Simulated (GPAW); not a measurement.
# InP (F-43m) in GPAW: notebook

Runs on InP. Level: LDA. Tasks: relaxation of cell and atoms.

All numbers are computed with GPAW 26.7.0; they aren't measurements. Logs are shortened: lines on timing, memory, paths and dates and some standing lists are left out, and cuts for length are marked. The log counts tension as positive stress, the text compression.

## 1. Starting point

The structure is cubic, space group F-43m (No. 216). The conventional cell has a = 5.861 Å, b = 5.861 Å, c = 5.861 Å, α = 90.00°, β = 90.00°, γ = 90.00°. Around In (site symmetry -43m) lie 4 P at 2.54 Å. P (site symmetry -43m) is surrounded by 4 In at 2.54 Å.

## 2. Relaxation of cell and atoms, LDA

File run.py:

```python
from ase.filters import FrechetCellFilter
from ase.io import read, write
from ase.optimize import BFGS
from gpaw import GPAW, PW

atoms = read('POSCAR')

calc = GPAW(mode=PW(600),
            xc='LDA',
            kpts={'size': (8, 8, 8), 'gamma': True},
            occupations={'name': 'fermi-dirac', 'width': 0.05},
            nbands=18,
            convergence={'density': 1e-05, 'forces': 0.0001},
            maxiter=150,
            txt='gpaw.txt')
atoms.calc = calc
opt = BFGS(FrechetCellFilter(atoms), trajectory='relax.traj', logfile='-')
done = opt.run(fmax=0.02, steps=60)
calc.write('gs.gpw')
write('result.traj', atoms)
print('Converged:', done)
print('Cell:', atoms.cell.cellpar().round(4))
print('Volume:', round(atoms.get_volume(), 4))
print(atoms.get_scaled_positions().round(5))
```

File POSCAR:

```
InP
1.0
    0.0000000000      2.9305000000      2.9305000000
    2.9305000000      0.0000000000      2.9305000000
    2.9305000000      2.9305000000      0.0000000000
In P
1 1
Direct
    0.0000000000      0.0000000000      0.0000000000
    0.7500000000      0.7500000000      0.7500000000
```

Potentials or basis: the program's PAW data sets (release 1.2.1) made for this functional, pw.

Started as:

```
$ OMP_NUM_THREADS=1 python run.py
```

gpaw.txt:

```text
__  _  _
 | _ |_)|_||  |
 |__||  | ||/\| - 26.7.0

Input parameters:
  mode=PW(ecut=600.0),
  convergence={'density': 1e-05, 'forces': 0.0001},
  kpts=MonkhorstPack(size=(8, 8, 8), gamma=True),
  maxiter=150,
  nbands=18,
  occupations=Occupations(name='fermi-dirac', width=0.05),
  xc=XC(name='LDA')

Diagonalizing LCAO Hamiltonian
Converting LCAO to pw mode

                     P

       In

Atoms  # Å, Bohr magnetons
|   | symbol |        x |        y |        z |    initial magnetic moments |
|---|--------|----------|----------|----------|-----------------------------|
| 0 |     In | 0.000000 | 0.000000 | 0.000000 | ( 0.0000,  0.0000,  0.0000) |
| 1 |      P | 4.395750 | 4.395750 | 4.395750 | ( 0.0000,  0.0000,  0.0000) |

Unit cell  # Å
| periodic |        x |        y |        z |  lengths |    angles |
|----------|----------|----------|----------|----------|-----------|
|      yes | 0.000000 | 2.930500 | 2.930500 | 4.144353 | 60.000000 |
|      yes | 2.930500 | 0.000000 | 2.930500 | 4.144353 | 60.000000 |
|      yes | 2.930500 | 2.930500 | 0.000000 | 4.144353 | 60.000000 |

Number of symmetries: 24
Symmetry operations  # r_c * U_cc + t_c -> r_c
|    | kind |            matrix            |
|----|------|------------------------------|
|  0 |  E   |  1, 0, 0,  0, 1, 0,  0, 0, 1 |
|  1 |  σ   |  1, 0, 0,  0, 0, 1,  0, 1, 0 |
|  2 |  σ   |  1, 0,-1,  0, 1,-1,  0, 0,-1 |
|  3 |  C3  |  1, 0,-1,  0, 0,-1,  0, 1,-1 |
|  4 |  C3  |  1,-1, 0,  0,-1, 1,  0,-1, 0 |
|  5 |  σ   |  1,-1, 0,  0,-1, 0,  0,-1, 1 |
|  6 |  σ   |  0, 1, 0,  1, 0, 0,  0, 0, 1 |
|  7 |  C3  |  0, 1, 0,  0, 0, 1,  1, 0, 0 |
|  8 |  C2  |  0, 1,-1,  1, 0,-1,  0, 0,-1 |
|  9 |  S4  |  0, 1,-1,  0, 0,-1,  1, 0,-1 |
| 10 |  C3  |  0, 0, 1,  1, 0, 0,  0, 1, 0 |
| 11 |  σ   |  0, 0, 1,  0, 1, 0,  1, 0, 0 |
| 12 |  S4  |  0, 0,-1,  1, 0,-1,  0, 1,-1 |
| 13 |  C3  |  0, 0,-1,  0, 1,-1,  1, 0,-1 |
| 14 |  S4  |  0,-1, 1,  1,-1, 0,  0,-1, 0 |
| 15 |  C2  |  0,-1, 1,  0,-1, 0,  1,-1, 0 |
| 16 |  C3  |  0,-1, 0,  1,-1, 0,  0,-1, 1 |
| 17 |  S4  |  0,-1, 0,  0,-1, 1,  1,-1, 0 |
| 18 |  S4  | -1, 1, 0, -1, 0, 1, -1, 0, 0 |
| 19 |  C3  | -1, 1, 0, -1, 0, 0, -1, 0, 1 |
| 20 |  C3  | -1, 0, 1, -1, 1, 0, -1, 0, 0 |
| 21 |  S4  | -1, 0, 1, -1, 0, 0, -1, 1, 0 |
| 22 |  σ   | -1, 0, 0, -1, 1, 0, -1, 0, 1 |
| 23 |  C2  | -1, 0, 0, -1, 0, 1, -1, 1, 0 |

BZ-sampling:
  Number of BZ points: 512
  Number of IBZ points: 29

  Monkhorst-Pack size: [8, 8, 8]
  Monkhorst-Pack shift: [0.0625, 0.0625, 0.0625]
[... 158 lines left out ...]
Fermi level: 4.943
Eigenvalues  # (at kpt = [0.000, 0.000, 0.000])
| band index |      eig [eV] | occ [0-2] |
|------------|---------------|-----------|
|          0 |        -9.414 |     2.000 |
|          1 |        -9.414 |     2.000 |
|          2 |        -9.414 |     2.000 |
|          3 |        -9.255 |     2.000 |
|          4 |        -9.255 |     2.000 |
|          5 |        -6.892 |     2.000 |
[... 10 lines left out ...]
|         16 |        15.702 |     0.000 |
|         17 |        15.702 |     0.000 |

Gap: 0.479 eV
Transition (v -> c):
  (s=0, k=0, n=8, [0.00, 0.00, 0.00]) -> (s=0, k=0, n=9, [0.00, 0.00, 0.00])
No difference between direct/indirect transitions

Stress tensor  # eV/Ang^3
|         x |         y |         z |
|-----------|-----------|-----------|
|  0.009258 | -0.000000 |  0.000000 |
| -0.000000 |  0.009258 | -0.000000 |
|  0.000000 | -0.000000 |  0.009258 |

Forces  # eV/Ang
|       x |        y |        z |
|---------|----------|----------|
| 0.00000 | -0.00000 | -0.00000 |  # In   0
| 0.00000 | -0.00000 | -0.00000 |  # P    1

Interpolating wave functions to new cell

                     P

       In

Atoms  # Å, Bohr magnetons
|   | symbol |         x |         y |         z |    initial magnetic moments |
|---|--------|-----------|-----------|-----------|-----------------------------|
| 0 |     In | -0.000000 | -0.000000 | -0.000000 | ( 0.0000,  0.0000,  0.0000) |
| 1 |      P |  4.388441 |  4.388441 |  4.388441 | ( 0.0000,  0.0000,  0.0000) |

Unit cell  # Å
| periodic |        x |        y |        z |  lengths |    angles |
|----------|----------|----------|----------|----------|-----------|
|      yes | 0.000000 | 2.925627 | 2.925627 | 4.137462 | 60.000000 |
|      yes | 2.925627 | 0.000000 | 2.925627 | 4.137462 | 60.000000 |
|      yes | 2.925627 | 2.925627 | 0.000000 | 4.137462 | 60.000000 |

Number of symmetries: 24
Symmetry operations  # r_c * U_cc + t_c -> r_c
|    | kind |            matrix            |
|----|------|------------------------------|
|  0 |  E   |  1, 0, 0,  0, 1, 0,  0, 0, 1 |
|  1 |  σ   |  1, 0, 0,  0, 0, 1,  0, 1, 0 |
|  2 |  σ   |  1, 0,-1,  0, 1,-1,  0, 0,-1 |
|  3 |  C3  |  1, 0,-1,  0, 0,-1,  0, 1,-1 |
|  4 |  C3  |  1,-1, 0,  0,-1, 1,  0,-1, 0 |
|  5 |  σ   |  1,-1, 0,  0,-1, 0,  0,-1, 1 |
|  6 |  σ   |  0, 1, 0,  1, 0, 0,  0, 0, 1 |
|  7 |  C3  |  0, 1, 0,  0, 0, 1,  1, 0, 0 |
|  8 |  C2  |  0, 1,-1,  1, 0,-1,  0, 0,-1 |
|  9 |  S4  |  0, 1,-1,  0, 0,-1,  1, 0,-1 |
| 10 |  C3  |  0, 0, 1,  1, 0, 0,  0, 1, 0 |
| 11 |  σ   |  0, 0, 1,  0, 1, 0,  1, 0, 0 |
| 12 |  S4  |  0, 0,-1,  1, 0,-1,  0, 1,-1 |
| 13 |  C3  |  0, 0,-1,  0, 1,-1,  1, 0,-1 |
| 14 |  S4  |  0,-1, 1,  1,-1, 0,  0,-1, 0 |
| 15 |  C2  |  0,-1, 1,  0,-1, 0,  1,-1, 0 |
| 16 |  C3  |  0,-1, 0,  1,-1, 0,  0,-1, 1 |
| 17 |  S4  |  0,-1, 0,  0,-1, 1,  1,-1, 0 |
| 18 |  S4  | -1, 1, 0, -1, 0, 1, -1, 0, 0 |
| 19 |  C3  | -1, 1, 0, -1, 0, 0, -1, 0, 1 |
| 20 |  C3  | -1, 0, 1, -1, 1, 0, -1, 0, 0 |
| 21 |  S4  | -1, 0, 1, -1, 0, 0, -1, 1, 0 |
| 22 |  σ   | -1, 0, 0, -1, 1, 0, -1, 0, 1 |
| 23 |  C2  | -1, 0, 0, -1, 0, 1, -1, 1, 0 |

BZ-sampling:
  Number of BZ points: 512
  Number of IBZ points: 29

  Monkhorst-Pack size: [8, 8, 8]
  Monkhorst-Pack shift: [0.0625, 0.0625, 0.0625]
[... 156 lines left out ...]
Fermi level: 5.010
Eigenvalues  # (at kpt = [0.000, 0.000, 0.000])
| band index |      eig [eV] | occ [0-2] |
|------------|---------------|-----------|
|          0 |        -9.371 |     2.000 |
|          1 |        -9.371 |     2.000 |
|          2 |        -9.371 |     2.000 |
|          3 |        -9.210 |     2.000 |
|          4 |        -9.210 |     2.000 |
|          5 |        -6.873 |     2.000 |
[... 10 lines left out ...]
|         16 |        15.767 |     0.000 |
|         17 |        15.767 |     0.000 |

Gap: 0.506 eV
Transition (v -> c):
  (s=0, k=0, n=8, [0.00, 0.00, 0.00]) -> (s=0, k=0, n=9, [0.00, 0.00, 0.00])
No difference between direct/indirect transitions

Stress tensor  # eV/Ang^3
|         x |         y |         z |
|-----------|-----------|-----------|
|  0.007204 |  0.000000 | -0.000000 |
|  0.000000 |  0.007204 | -0.000000 |
| -0.000000 | -0.000000 |  0.007204 |

Forces  # eV/Ang
|        x |        y |        z |
|----------|----------|----------|
| -0.00000 | -0.00000 | -0.00000 |  # In   0
|  0.00000 |  0.00000 |  0.00000 |  # P    1

Interpolating wave functions to new cell

                     P

       In

Atoms  # Å, Bohr magnetons
|   | symbol |         x |        y |         z |    initial magnetic moments |
|---|--------|-----------|----------|-----------|-----------------------------|
| 0 |     In | -0.000000 | 0.000000 | -0.000000 | ( 0.0000,  0.0000,  0.0000) |
| 1 |      P |  4.363456 | 4.363456 |  4.363456 | ( 0.0000,  0.0000,  0.0000) |

Unit cell  # Å
| periodic |        x |        y |        z |  lengths |    angles |
|----------|----------|----------|----------|----------|-----------|
|      yes | 0.000000 | 2.908971 | 2.908971 | 4.113906 | 60.000000 |
|      yes | 2.908971 | 0.000000 | 2.908971 | 4.113906 | 60.000000 |
|      yes | 2.908971 | 2.908971 | 0.000000 | 4.113906 | 60.000000 |

Number of symmetries: 24
Symmetry operations  # r_c * U_cc + t_c -> r_c
|    | kind |            matrix            |
|----|------|------------------------------|
|  0 |  E   |  1, 0, 0,  0, 1, 0,  0, 0, 1 |
|  1 |  σ   |  1, 0, 0,  0, 0, 1,  0, 1, 0 |
|  2 |  σ   |  1, 0,-1,  0, 1,-1,  0, 0,-1 |
|  3 |  C3  |  1, 0,-1,  0, 0,-1,  0, 1,-1 |
|  4 |  C3  |  1,-1, 0,  0,-1, 1,  0,-1, 0 |
|  5 |  σ   |  1,-1, 0,  0,-1, 0,  0,-1, 1 |
|  6 |  σ   |  0, 1, 0,  1, 0, 0,  0, 0, 1 |
|  7 |  C3  |  0, 1, 0,  0, 0, 1,  1, 0, 0 |
|  8 |  C2  |  0, 1,-1,  1, 0,-1,  0, 0,-1 |
|  9 |  S4  |  0, 1,-1,  0, 0,-1,  1, 0,-1 |
| 10 |  C3  |  0, 0, 1,  1, 0, 0,  0, 1, 0 |
| 11 |  σ   |  0, 0, 1,  0, 1, 0,  1, 0, 0 |
| 12 |  S4  |  0, 0,-1,  1, 0,-1,  0, 1,-1 |
| 13 |  C3  |  0, 0,-1,  0, 1,-1,  1, 0,-1 |
| 14 |  S4  |  0,-1, 1,  1,-1, 0,  0,-1, 0 |
| 15 |  C2  |  0,-1, 1,  0,-1, 0,  1,-1, 0 |
| 16 |  C3  |  0,-1, 0,  1,-1, 0,  0,-1, 1 |
| 17 |  S4  |  0,-1, 0,  0,-1, 1,  1,-1, 0 |
| 18 |  S4  | -1, 1, 0, -1, 0, 1, -1, 0, 0 |
| 19 |  C3  | -1, 1, 0, -1, 0, 0, -1, 0, 1 |
| 20 |  C3  | -1, 0, 1, -1, 1, 0, -1, 0, 0 |
| 21 |  S4  | -1, 0, 1, -1, 0, 0, -1, 1, 0 |
| 22 |  σ   | -1, 0, 0, -1, 1, 0, -1, 0, 1 |
| 23 |  C2  | -1, 0, 0, -1, 0, 1, -1, 1, 0 |

BZ-sampling:
  Number of BZ points: 512
  Number of IBZ points: 29

  Monkhorst-Pack size: [8, 8, 8]
  Monkhorst-Pack shift: [0.0625, 0.0625, 0.0625]
[... 157 lines left out ...]
Fermi level: 5.242
Eigenvalues  # (at kpt = [0.000, 0.000, 0.000])
| band index |      eig [eV] | occ [0-2] |
|------------|---------------|-----------|
|          0 |        -9.224 |     2.000 |
|          1 |        -9.224 |     2.000 |
|          2 |        -9.224 |     2.000 |
|          3 |        -9.054 |     2.000 |
|          4 |        -9.054 |     2.000 |
|          5 |        -6.807 |     2.000 |
[... 10 lines left out ...]
|         16 |        15.993 |     0.000 |
|         17 |        15.993 |     0.000 |

Gap: 0.598 eV
Transition (v -> c):
  (s=0, k=0, n=8, [0.00, 0.00, 0.00]) -> (s=0, k=0, n=9, [0.00, 0.00, 0.00])
No difference between direct/indirect transitions

Stress tensor  # eV/Ang^3
|         x |         y |         z |
|-----------|-----------|-----------|
| -0.000207 | -0.000000 | -0.000000 |
| -0.000000 | -0.000207 |  0.000000 |
| -0.000000 |  0.000000 | -0.000207 |

Forces  # eV/Ang
|        x |        y |        z |
|----------|----------|----------|
| -0.00000 | -0.00000 | -0.00000 |  # In   0
|  0.00000 |  0.00000 | -0.00000 |  # P    1

# Writing to gs.gpw (mode='')
```

Run time: 34 s. Hardware: 1 thread of Arm Neoverse V2, shared host; peak memory 0.19 GiB.

What came out:

```
Free energy                            : -9.9136 eV
Relaxed volume                         : 24.62 Å³/atom
Relaxed cell                           : a = 4.114 Å, b = 4.114 Å, c = 4.114 Å, α = 60.00°, β = 60.00°, γ = 60.00°
Space group after relaxing (to 0.05 Å) : F-43m (No. 216)
Energy gained by relaxing              : 2.4 meV/atom
Ionic steps                            : 3
Pressure after relaxing                : 0.0 GPa
Band gap on the k mesh                 : 0.60 eV, direct
```

The path:
```tsv
step	energy change (eV)	largest force (eV/Å)	pressure (GPa)	volume (Å³)
1	0.0000	0.0000	-1.48	50.33
2	-0.0020	0.0000	-1.15	50.08
3	-0.0048	0.0000	0.03	49.23
```

Final structure:
```
In P
1.0
     0.00000    2.90897    2.90897
     2.90897    0.00000    2.90897
     2.90897    2.90897    0.00000
In P
1 1
Direct
  0.00000 0.00000 0.00000
  0.75000 0.75000 0.75000
```

Caveat: the real-space grid changes only in steps as the cell moves; spin-orbit coupling is left out, which moves the levels of the heavy elements. Zero-point motion and thermal expansion aren't in these numbers.

## 3. Relaxation of cell and atoms, LDA, target pressure 2 GPa, at which the enthalpy is minimised

Changes to run.py since step 2:

```diff
@@ -3,5 +3,6 @@
 from ase.optimize import BFGS
+from ase.units import GPa
 from gpaw import GPAW, PW
 
-atoms = read('POSCAR')
+atoms = read('InP.xyz')
 
@@ -16,3 +17,3 @@
 atoms.calc = calc
-opt = BFGS(FrechetCellFilter(atoms), trajectory='relax.traj', logfile='-')
+opt = BFGS(FrechetCellFilter(atoms, scalar_pressure=2 * GPa), trajectory='relax.traj', logfile='-')
 done = opt.run(fmax=0.02, steps=60)
```

File InP.xyz:

```xyz
2
Lattice="0.0000000000 2.9305000000 2.9305000000 2.9305000000 0.0000000000 2.9305000000 2.9305000000 2.9305000000 0.0000000000" Properties=species:S:1:pos:R:3 pbc="T T T"
In     0.0000000000      0.0000000000      0.0000000000
P      4.3957500000      4.3957500000      4.3957500000
```

Potentials or basis: the program's PAW data sets (release 1.2.1) made for this functional, pw.

Started as:

```
$ OMP_NUM_THREADS=1 python run.py
```

gpaw.txt:

```text
__  _  _
 | _ |_)|_||  |
 |__||  | ||/\| - 26.7.0

Input parameters:
  mode=PW(ecut=600.0),
  convergence={'density': 1e-05, 'forces': 0.0001},
  kpts=MonkhorstPack(size=(8, 8, 8), gamma=True),
  maxiter=150,
  nbands=18,
  occupations=Occupations(name='fermi-dirac', width=0.05),
  xc=XC(name='LDA')

Diagonalizing LCAO Hamiltonian
Converting LCAO to pw mode

                     P

       In

Atoms  # Å, Bohr magnetons
|   | symbol |        x |        y |        z |    initial magnetic moments |
|---|--------|----------|----------|----------|-----------------------------|
| 0 |     In | 0.000000 | 0.000000 | 0.000000 | ( 0.0000,  0.0000,  0.0000) |
| 1 |      P | 4.395750 | 4.395750 | 4.395750 | ( 0.0000,  0.0000,  0.0000) |

Unit cell  # Å
| periodic |        x |        y |        z |  lengths |    angles |
|----------|----------|----------|----------|----------|-----------|
|      yes | 0.000000 | 2.930500 | 2.930500 | 4.144353 | 60.000000 |
|      yes | 2.930500 | 0.000000 | 2.930500 | 4.144353 | 60.000000 |
|      yes | 2.930500 | 2.930500 | 0.000000 | 4.144353 | 60.000000 |

Number of symmetries: 24
Symmetry operations  # r_c * U_cc + t_c -> r_c
|    | kind |            matrix            |
|----|------|------------------------------|
|  0 |  E   |  1, 0, 0,  0, 1, 0,  0, 0, 1 |
|  1 |  σ   |  1, 0, 0,  0, 0, 1,  0, 1, 0 |
|  2 |  σ   |  1, 0,-1,  0, 1,-1,  0, 0,-1 |
[... 508 lines left out ...]
|  6 |  σ   |  0, 1, 0,  1, 0, 0,  0, 0, 1 |
|  7 |  C3  |  0, 1, 0,  0, 0, 1,  1, 0, 0 |
|  8 |  C2  |  0, 1,-1,  1, 0,-1,  0, 0,-1 |
[... 208 lines left out ...]
Stress tensor  # eV/Ang^3
|         x |         y |         z |
|-----------|-----------|-----------|
| -0.013627 | -0.000000 | -0.000000 |
| -0.000000 | -0.013627 |  0.000000 |
| -0.000000 |  0.000000 | -0.013627 |

Forces  # eV/Ang
|        x |        y |        z |
|----------|----------|----------|
|  0.00000 |  0.00000 | -0.00000 |  # In   0
| -0.00000 | -0.00000 | -0.00000 |  # P    1

Interpolating wave functions to new cell

                    P

       In

Atoms  # Å, Bohr magnetons
|   | symbol |        x |        y |         z |    initial magnetic moments |
|---|--------|----------|----------|-----------|-----------------------------|
| 0 |     In | 0.000000 | 0.000000 | -0.000000 | ( 0.0000,  0.0000,  0.0000) |
| 1 |      P | 4.326416 | 4.326416 |  4.326416 | ( 0.0000,  0.0000,  0.0000) |

Unit cell  # Å
| periodic |         x |        y |        z |  lengths |    angles |
|----------|-----------|----------|----------|----------|-----------|
|      yes | -0.000000 | 2.884278 | 2.884278 | 4.078984 | 60.000000 |
|      yes |  2.884278 | 0.000000 | 2.884278 | 4.078984 | 60.000000 |
|      yes |  2.884278 | 2.884278 | 0.000000 | 4.078984 | 60.000000 |

Number of symmetries: 24
Symmetry operations  # r_c * U_cc + t_c -> r_c
|    | kind |            matrix            |
|----|------|------------------------------|
|  0 |  E   |  1, 0, 0,  0, 1, 0,  0, 0, 1 |
|  1 |  σ   |  1, 0, 0,  0, 0, 1,  0, 1, 0 |
|  2 |  σ   |  1, 0,-1,  0, 1,-1,  0, 0,-1 |
|  3 |  C3  |  1, 0,-1,  0, 0,-1,  0, 1,-1 |
|  4 |  C3  |  1,-1, 0,  0,-1, 1,  0,-1, 0 |
|  5 |  σ   |  1,-1, 0,  0,-1, 0,  0,-1, 1 |
|  6 |  σ   |  0, 1, 0,  1, 0, 0,  0, 0, 1 |
|  7 |  C3  |  0, 1, 0,  0, 0, 1,  1, 0, 0 |
|  8 |  C2  |  0, 1,-1,  1, 0,-1,  0, 0,-1 |
[... 205 lines left out ...]
Stress tensor  # eV/Ang^3
|         x |         y |         z |
|-----------|-----------|-----------|
| -0.012435 | -0.000000 | -0.000000 |
| -0.000000 | -0.012435 | -0.000000 |
| -0.000000 | -0.000000 | -0.012435 |

Forces  # eV/Ang
|        x |        y |        z |
|----------|----------|----------|
|  0.00000 |  0.00000 | -0.00000 |  # In   0
| -0.00000 | -0.00000 | -0.00000 |  # P    1

# Writing to gs.gpw (mode='')
```

stdout:

```text
Step          Energy          fmax
BFGS:    0       -9.280450        0.547142
BFGS:    1       -9.291641        0.418962
BFGS:    2       -9.306406        0.027375
BFGS:    3       -9.306503        0.001141
Converged: True
Cell: [ 4.079  4.079  4.079 60.    60.    60.   ]
Volume: 47.9889
[[0.   0.   0.  ]
 [0.75 0.75 0.75]]
```

Run time: 45 s. Hardware: 1 thread of Arm Neoverse V2, shared host; peak memory 0.21 GiB.

What came out:

```
Free energy                                            : -9.9055 eV
Relaxed volume                                         : 23.99 Å³/atom
Relaxed cell                                           : a = 4.079 Å, b = 4.079 Å, c = 4.079 Å, α = 60.00°, β = 60.00°, γ = 60.00°
Space group after relaxing (to 0.05 Å)                 : F-43m (No. 216)
Energy change on relaxing (the enthalpy is what falls) : +1.6 meV/atom
Ionic steps                                            : 4
Pressure after relaxing                                : 2.0 GPa
Band gap on the k mesh                                 : 0.74 eV, direct
```

The path:
```csv
step,energy change (eV),largest force (eV/Å),pressure (GPa),volume (Å³)
1,0.0000,0.0000,-1.48,50.33
2,-0.0039,0.0000,-0.70,49.75
3,0.0047,0.0000,2.18,47.88
4,0.0032,0.0000,1.99,47.99
```

Final structure:
```cif
data_structure
_symmetry_space_group_name_H-M 'P 1'
_symmetry_Int_Tables_number 1
_cell_length_a 4.0790
_cell_length_b 4.0790
_cell_length_c 4.0790
_cell_angle_alpha 60.000
_cell_angle_beta 60.000
_cell_angle_gamma 60.000
_cell_volume 47.99
loop_
_atom_site_label
_atom_site_type_symbol
_atom_site_fract_x
_atom_site_fract_y
_atom_site_fract_z
_atom_site_occupancy
In1 In 0.00000 0.00000 0.00000 1
P1 P 0.75000 0.75000 0.75000 1
```

Levels at points of the mesh, in eV from the valence-band top:
| k point | band 7 | band 8 | band 9 | band 10 | band 11 | band 12 |
| --- | --- | --- | --- | --- | --- | --- |
| (0.00, 0.00, 0.00) | 0.00 | 0.00 | 0.00 | 0.74 | 3.93 | 3.93 |
| (0.50, 0.50, 0.00) | -6.09 | -2.54 | -2.54 | 1.52 | 2.11 | 9.29 |
| (0.50, 0.50, 0.50) | -6.11 | -1.07 | -1.07 | 1.42 | 4.69 | 4.69 |

Caveat: the real-space grid changes only in steps as the cell moves; spin-orbit coupling is left out, which moves the levels of the heavy elements. Zero-point motion and thermal expansion aren't in these numbers.

(Part 1 of 2 ends here.)
